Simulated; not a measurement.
Ga on a Ti site in TiO2, calculated

Level of theory: PBE, collinear spin where a state has unpaired electrons to hold, scalar-relativistic; plane waves to 420 eV (PAW set soft_2), k-mesh 2×2×2 shifted by half a step.

The relaxed host crystal (Kohn–Sham gap 2.12 eV over the whole zone):

```yaml
crystal:
  lattice:
    - [-1.89960, 1.89960, 4.84887]
    - [1.89960, -1.89960, 4.84887]
    - [1.89960, 1.89960, -4.84887]
  atoms:
    - { symbol: Ti, position: [0.00000, 0.00000, 0.00000] }
    - { symbol: Ti, position: [0.75000, 0.25000, 0.50000] }
    - { symbol: O, position: [0.95648, 0.45648, 0.50000] }
    - { symbol: O, position: [0.20648, 0.20648, 0.00000] }
    - { symbol: O, position: [0.54352, 0.04352, 0.50000] }
    - { symbol: O, position: [0.79352, 0.79352, 0.00000] }
```

Supercell of 30 atoms, rows of the matrix [[-1,0,-2],[0,-2,-1],[-1,1,1]] times the cell vectors; Ga on a Ti site at (0.000, 0.000, 0.000) in fractions of the cell above. Atoms are relaxed at the host's cell; charged cells sit in a uniform background.

Problem. How does the lattice relax around the defect, and where do the electrons go?

Solution. Distances from the Ga atom (Å), by shell of the perfect crystal:

```
shell      perfect crystal             charge 0            charge -1
  6 O  1.96 (1.95 to 2.00)  1.99 (1.97 to 2.04)  1.99 (1.97 to 2.03)
```

```
charge  moment of the cell (μB)  moment on Ga (μB)  gap of the cell on the mesh (eV)                                carriers
     0                     1.00               0.00                              0.00  in a band of the host or near its edge
    -1                     0.00               0.00                              2.44                       none in the bands
```

On this mesh the host's own supercell has a gap of 2.32 eV.

Problem. What do these numbers say about the valence and the carriers?

Solution. At charge 0 a carrier lies in a band of the host or at its edge (levels aligned by the semicore states), so it isn't shown to be bound to the defect (semilocal functionals spread carriers too far and can miss a bound one), and no level is taken from that state.

No formation energy is given for the neutral state, since the neutral cell holds a carrier in a band.

No transition between neighbouring charges can be given. Lowest charge for a Fermi level at mid gap: -1, at the conduction band bottom: -1 (among the charges 0, -1). With the Fermi level at the valence band top the state -1 costs 5.98 eV, and 4.92 eV with the Fermi level at mid gap, which lies 1.06 eV above the valence band top; atoms are taken from and to the elements' standard states.

Caveats: semilocal functionals make gaps too small, which shifts levels too; small supercell, so energies and levels can be off by tenths of an eV; the atoms kept the symmetry of the start, so a distorted state could lie lower.

Timing: 6 of the runs behind this needed 3.7 s to 1.7 min of wall time each (median 14 s), on 8 threads of Arm Neoverse V1. For example: PBE single point (30 atoms), 3.7 s; PBE cell relaxation (6 atoms), 10 s; PBE relaxation (2 runs, 30 atoms), 17 s to 1.7 min each; PBE phonon run, 66 s. Launch command: `dft run input.yaml --threads 8 --pin off --max-ram 16384MiB --backend cpu --events-out ev --progress --plain --runs-dir out`. Each time covers all that its run computed. The machines were shared, so the times are rough. The program was a development build.
